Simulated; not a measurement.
## TiSe: the effect of functional

The system is TiSe.

```xyz
4
Lattice="3.5109 0.0000 0.0000 -1.7554 3.0405 0.0000 0.0000 0.0000 6.1359" Properties=species:S:1:pos:R:3 pbc="T T T"
Se    1.7554    1.0135    4.6020
Se    0.0000    2.0270    1.5340
Ti    0.0000    0.0000    3.0680
Ti    0.0000    0.0000    0.0000
```

The cell isn't the ideal one: volume scaled by 0.96.

Alike in all runs:

* Program: an electronic-structure code
* Task: single point
* Potentials or basis: all-electron LAPW, scalar-relativistic
* Cutoff: 254 eV (chosen from the basis error)
* Basis error allowed: 0.002 eV/atom
* k mesh: 9 × 9 × 5
* Occupations: fermi-dirac, width 0.05 eV
* Spin: no spin polarisation

One run gave: pressure 4.7 GPa. Which functional did it use?
A. r2SCAN
B. LDA
C. PBEsol

C.

```csv
functional,pressure (GPa)
LDA,1.2
PBEsol,4.7
r2SCAN,9.7
```

Run times: 3 timed runs behind this (inputs of 4 atoms) took 12 to 16 s of wall time each, on 2 threads of Arm Neoverse V1 or Arm Neoverse V2. The hosts were shared with other jobs. The program was a development build.
